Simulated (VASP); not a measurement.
Wanted: the native input for a VASP 6.6.1 run.

- Task: density of states
- Functional: PBE
- Dispersion: D3(BJ)
- Potentials or basis: VASP PAW PBE potentials, release 64 (Ta_pv, Se)
- Cutoff: 520 eV
- k mesh: 15 × 15 × 8
- Occupations: gaussian, width 0.1 eV
- Spin: no spin polarisation
- Dipole correction: no
- k mesh for the DOS: 23 × 23 × 12
- Occupations for the DOS: tetrahedron
- Further INCAR settings: ALGO = Fast; EDIFF = 1e-06; NBANDS = 18

Crystal: TaSe2.

```
Ta Se
1.0
     3.44022    0.00000    0.00000
    -1.72011    2.97932    0.00000
     0.00000    0.00000    6.14604
Ta Se
1 2
Direct
  0.00000 0.00000 0.00000
  0.66667 0.33333 0.72863
  0.33333 0.66667 0.27137
```

The cell is a database's computed one.

One way to write it, as run:

POSCAR

```
TaSe2
1.0
    3.4402240571      0.0000000000      0.0000000000
   -1.7201120286      2.9793214282      0.0000000000
    0.0000000000      0.0000000000      6.1460402380
Ta Se
1 2
Direct
    0.0000000000      0.0000000000      0.0000000000
    0.6666666667      0.3333333333      0.7286298011
    0.3333333333      0.6666666667      0.2713701989
```

INCAR.step1

```
SYSTEM = TaSe2
  ALGO = Fast
  EDIFF = 1E-6
  ENCUT = 520
  GGA = PE
  ISIF = 2
  ISMEAR = 0
  IVDW = 12
  LASPH = .True.
  LCHARG = .True.
  LMAXMIX = 4
  LREAL = .False.
  LWAVE = .False.
  NBANDS = 18
  NELM = 100
  PREC = Accurate
  SIGMA = 0.1
```

KPOINTS.step1

```
k-points
0
Gamma
  15 15 8
  0 0 0
```

INCAR.step2

```
SYSTEM = TaSe2
  ALGO = Fast
  EDIFF = 1E-6
  ENCUT = 520
  GGA = PE
  ICHARG = 11
  ISIF = 2
  ISMEAR = -5
  IVDW = 12
  LASPH = .True.
  LCHARG = .False.
  LMAXMIX = 4
  LORBIT = 10
  LREAL = .False.
  LWAVE = .False.
  NBANDS = 18
  NEDOS = 2001
  NELM = 100
  PREC = Accurate
  SIGMA = 0.1
```

KPOINTS.step2

```
k-points
0
Gamma
  23 23 12
  0 0 0
```

Potentials or basis: VASP PAW PBE potentials, release 64 (Ta_pv, Se).

Launch:

```console
$ cat potpaw_PBE.64/Ta_pv/POTCAR potpaw_PBE.64/Se/POTCAR > POTCAR
$ cp INCAR.step1 INCAR
$ cp KPOINTS.step1 KPOINTS
$ mpirun -np 1 vasp_std > vasp.out
$ cp INCAR.step2 INCAR
$ cp KPOINTS.step2 KPOINTS
$ mpirun -np 1 vasp_std > vasp.out
```

Results of the run:

The valence electrons inside the program's atomic spheres are Ta 8.77; Se 3.90. The dispersion energy per atom is -0.465 eV.

Wall time 4.4 min on 1 thread of Intel(R) Xeon(R) 6975P-C (Granite Rapids) (shared host), peak memory 0.74 GiB.
